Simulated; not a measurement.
(010) slab cut from the bulk of TiSi, Cmmm (No. 65); the slab's formula is TiSi:

```yaml
crystal:
  lattice:
    - [3.62967, 0.00000, 0.00000]
    - [0.00000, 4.22372, 0.00000]
    - [0.00000, 0.00000, 28.34852]
  atoms:
    - { symbol: Si, position: [0.00000, 0.55075, 0.26456] }
    - { symbol: Si, position: [0.50000, 0.05075, 0.26456] }
    - { symbol: Ti, position: [0.00000, 0.05075, 0.33183] }
    - { symbol: Ti, position: [0.50000, 0.55075, 0.33183] }
    - { symbol: Si, position: [0.00000, 0.55075, 0.39910] }
    - { symbol: Si, position: [0.50000, 0.05075, 0.39910] }
    - { symbol: Ti, position: [0.50000, 0.55075, 0.46637] }
    - { symbol: Ti, position: [0.00000, 0.05075, 0.46637] }
    - { symbol: Si, position: [0.00000, 0.55075, 0.53363] }
    - { symbol: Si, position: [0.50000, 0.05075, 0.53363] }
    - { symbol: Ti, position: [0.00000, 0.05075, 0.60090] }
    - { symbol: Ti, position: [0.50000, 0.55075, 0.60090] }
    - { symbol: Si, position: [0.00000, 0.55075, 0.66817] }
    - { symbol: Si, position: [0.50000, 0.05075, 0.66817] }
    - { symbol: Ti, position: [0.50000, 0.55075, 0.73544] }
    - { symbol: Ti, position: [0.00000, 0.05075, 0.73544] }
```

Method: DFT PBE, scalar-relativistic, plane waves, PAW. Cutoff 420 eV; k points 10×8×1 on the computed 16-atom cell (Γ-centred); Gaussian smearing, width 0.10 eV; no spin polarisation. A dipole correction removes the field between periodic images along c.

**Question.** What forces act on the atoms?

**Answer.**
| atom | Fx (eV/Å) | Fy (eV/Å) | Fz (eV/Å) |
| --- | --- | --- | --- |
| Si1 | 0.000 | 0.000 | -0.396 |
| Si2 | 0.000 | 0.000 | -0.396 |
| Ti3 | 0.000 | 0.000 | 0.468 |
| Ti4 | 0.000 | 0.000 | 0.468 |
| Si5 | 0.000 | 0.000 | -0.044 |
| Si6 | 0.000 | 0.000 | -0.044 |
| Ti7 | 0.000 | 0.000 | -0.001 |
| Ti8 | 0.000 | 0.000 | -0.001 |
| Si9 | 0.000 | 0.000 | -0.017 |
| Si10 | 0.000 | 0.000 | -0.017 |
| Ti11 | 0.000 | 0.000 | -0.054 |
| Ti12 | 0.000 | 0.000 | -0.054 |
| Si13 | 0.000 | 0.000 | 0.601 |
| Si14 | 0.000 | 0.000 | 0.601 |
| Ti15 | 0.000 | 0.000 | -0.557 |
| Ti16 | 0.000 | 0.000 | -0.557 |

Cost: 1 run of about 1.2 core-minutes, on Intel Xeon 6975P-C (Granite Rapids) (shared hosts).